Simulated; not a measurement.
**InGaN2: moving N off its site**

InGaN2, P3m1, a = 3.354 Å, c = 5.500 Å. The structure is a Materials Project entry; whether it is the stable form wasn't checked. The program: PBEsol, PAW, 420 eV, Γ-centred 12×12×6 mesh on 4 atoms, Gaussian smearing 0.03 eV; no spin polarisation.

```
In Ga N
1.0
     3.35356    0.00000    0.00000
    -1.67678    2.90426    0.00000
     0.00000    0.00000    5.49971
In Ga N
1 1 2
Direct
  0.00000 0.00000 0.99711
  0.66667 0.33333 0.49592
  0.66667 0.33333 0.14601
  0.00000 0.00000 0.60256
```

Atom 4 (N) moves by x along the unit vector (0.000, 0.000, 1.000), with its periodic images; all else is held. y is the free energy of the cell over the start, F the force along the path summed over the moved atoms.

```
 x (Å) y (meV) F (eV/Å)
-0.600        ?         ?
-0.400    723.9      2.93
-0.200    221.2      1.98
 0.000      0.0      0.00
 0.100     77.4     -1.64
 0.200    350.9     -3.96
 0.300    900.7     -7.23
 0.400   1842.5    -11.88
 0.500   3345.6    -18.59
 0.600   5659.9    -28.29
```

Task: Fit y = c2 x² + c3 x³ + c4 x⁴ to the energies of the other rows, give the force constant, and predict energy and force of the missing row.

Result: Least squares on the rows shown. y = 6118.8 x² + 8719.0 x³ + 12044 x⁴. The force constant is 2 c2 = 12.2 eV/Å² (for all images moving together, not for a lone atom). The force −dy/dx at the missing row is 8.33 eV/Å (computed 3.43). With a term in x⁵ added, the coefficient of x² becomes 6932, 13 % more, which shows how far this figure hangs on the form. At x = -0.600 the fit asked for gives 1880.4 meV. The run gave 1363.7 meV, so the fit is 516.7 meV too high, 9.1 % of the span of the series, against an rms of 16.8 meV on the fitted rows. The row lies outside the fitted range. With a term in x⁵ added, a fit to the same known rows predicts 1081.7 meV, a smaller miss on the other side. The records add, with no proof that it causes the miss: the gap is closed there and open in the run one row down.

Cost: 10 runs of about 1.4 core-minutes in all, on Intel Xeon 6975P-C (Granite Rapids) (shared hosts).